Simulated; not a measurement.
## Varying the input for MnHg

All trials start from this input:

```yaml
crystal:
  lattice:
    - [3.315, 0.0, 0.0]
    - [0.0, 3.315, 0.0]
    - [0.0, 0.0, 3.315]
  atoms:
    - { symbol: Mn, position: [0.5, 0.5, 0.5], spin: 4.0 }
    - { symbol: Hg, position: [0.0, 0.0, 0.0] }
basis:
  ecutwfc: 420
kpoints:
  mp_grid: { grid: [4, 4, 4] }
hamiltonian:
  xc: pbe
scf:
  occupations: { method: gaussian, width: 0.1 }
  lower_state_search: "off"
output:
  forces: true
  stress: true
  eigenvalues: true
  populations: true
magnetization:
  spin_polarized: true
```

Command:

```bash
dft run input.yaml --threads 1 --pin off --max-ram 1331MiB --backend cpu --events-out ev --progress --plain --runs-dir out
```

The run converges in 10 SCF iterations on 10 irreducible k-points: pressure -1.02 GPa, no gap, cell moment 3.72 μB.

These settings were drawn at random to show what each does; none of the numbers is a converged property of the crystal. Each trial's input is given as a difference from the reference's; energies are extrapolated to zero smearing where there is one, and pressure is positive in compression. Charged cells sit in a uniform background, and their pressures hang on that convention.

Trial 1:

```diff
 crystal:
   atoms:
-    - { symbol: Mn, position: [0.5, 0.5, 0.5], spin: 4.0 }
+    - { symbol: Mn, position: [0.5, 0.5, 0.5], spin: 4.13 }
 basis:
-  ecutwfc: 420
+  ecutrho_ratio: 4
 kpoints:
-  mp_grid: { grid: [4, 4, 4] }
+  mp_grid: { kspacing: 0.83 }
 hamiltonian:
+  hubbard: { sites: [{ species: Mn, l: d, u_eff: 0.57 }], projectors: atomic }
 scf:
-  occupations: { method: gaussian, width: 0.1 }
+  occupations: { method: gaussian, width: 0.026 }
```

The run converges in 9 SCF iterations on 4 irreducible k-points: pressure -0.20 GPa, no gap, cell moment 3.44 μB. It warns that the count of filled bands differs between k-points. Under a U the state reached may not be the lowest.

Trial 2:

```diff
 crystal:
   atoms:
-    - { symbol: Mn, position: [0.5, 0.5, 0.5], spin: 4.0 }
+    - { symbol: Mn, position: [0.5, 0.5, 0.5], spin: 4.13 }
 basis:
-  ecutwfc: 420
+  ecutwfc: 440
 kpoints:
-  mp_grid: { grid: [4, 4, 4] }
+  mp_grid: { grid: [2, 2, 2] }
 scf:
+  mixing: { beta: 0.38 }
+  max_iter: 98
```

The run converges in 9 SCF iterations on 4 irreducible k-points: energy 64.9 meV per atom below the reference, pressure -2.15 GPa, cell moment 4.25 μB.

Trial 3:

```diff
 crystal:
   atoms:
-    - { symbol: Mn, position: [0.5, 0.5, 0.5], spin: 4.0 }
-    - { symbol: Hg, position: [0.0, 0.0, 0.0] }
+    - { symbol: Mn, position: [0.635, 1.302, 1.014], spin: 4.13 }
+    - { symbol: Hg, position: [0.135, 0.802, 0.514] }
 basis:
-  ecutwfc: 420
+  ecutwfc: 160
 hamiltonian:
-  xc: pbe
+  xc: r2scan
 scf:
-  occupations: { method: gaussian, width: 0.1 }
+  occupations: { method: cold, width: 0.022 }
+  mixing: { algorithm: anderson, ndim: 12 }
+  initial_density: { chi_scale: 0, normalization: atom }
+  max_iter: 57
 output:
+  force: true
```

The program refuses the input:

```text
Error: YAML parse error: error: line 26 column 3: unknown field `force`, expected one of write_density, write_potential, write_potential_components, volumetric_format, write_bands, fatbands, populations, hubbard, elf, band_densities, bader, dos, optics, efg, charged_corrections, wannier …
```

Next try, without the unknown key:

```diff
 output:
-  force: true
```

The run converges in 17 SCF iterations on 10 irreducible k-points: pressure -15.31 GPa (unreliable at so low a cutoff), no gap, cell moment 4.12 μB. It warns that the cutoff lies under the recommended one, 500 eV for these potentials; that the state wasn't tested for a lower one.

Trial 4:

```diff
 crystal:
   atoms:
-    - { symbol: Mn, position: [0.5, 0.5, 0.5], spin: 4.0 }
+    - { symbol: Mn, position: [0.5, 0.5, 0.5], spin: 4.13 }
 hamiltonian:
+  hubbard: { sites: [{ species: Hg, l: d, u_eff: 1.1 }] }
+  dispersion: d3bj
```

The run converges in 10 SCF iterations on 10 irreducible k-points: pressure -4.09 GPa, no gap, cell moment 3.72 μB. It warns that the count of filled bands differs between k-points.

Trial 5:

```diff
 crystal:
   atoms:
-    - { symbol: Mn, position: [0.5, 0.5, 0.5], spin: 4.0 }
+    - { symbol: Mn, position: [0.5, 0.5, 0.5], spin: 4.13 }
+  symmetry: { detect: true }
+total_charge: -1
 kpoints:
-  mp_grid: { grid: [4, 4, 4] }
+  mp_grid: { kspacing: 1.5 }
 scf:
-  occupations: { method: gaussian, width: 0.1 }
+  occupations: { method: fermi_dirac, width: "100 K" }
+  max_iter: 30
+  convergence: { dr2_threshold: "1e-4 eV" }
```

The run converges in 13 SCF iterations on 4 irreducible k-points: pressure -7.72 GPa (with the neutralising background of the charged cell), no gap, cell moment 3.41 μB. It warns that the SCF threshold is loose for the forces; that not every printed level is settled; that the SCF threshold is loose for the stress.

Trial 6:

```diff
 crystal:
   atoms:
-    - { symbol: Mn, position: [0.5, 0.5, 0.5], spin: 4.0 }
+    - { symbol: Mn, position: [0.5, 0.5, 0.5], spin: 4.13 }
 hamiltonian:
-  xc: pbe
+  xc: pw92
 scf:
+  max_iter: 30
+  convergence: { dr2_threshold: "1e-9 eV" }
```

The run converges in 10 SCF iterations on 10 irreducible k-points: pressure -10.56 GPa, no gap, cell moment 3.72 μB. It warns that the SCF threshold is loose for the stress.

Cost: 7 of the runs behind this (inputs of 2 atoms) needed 2.5 to 6.5 s of wall time each (median 3.7 s), on one thread (processor not recorded). For example: PBE+U single point, 2.7 s; PBE single point (3 runs), 2.5 to 3.7 s each; r2SCAN single point, 6 s; PBE+D3(BJ)+U single point, 6.5 s. The times give a sense of scale, and aren't a controlled comparison. The program was a development build.
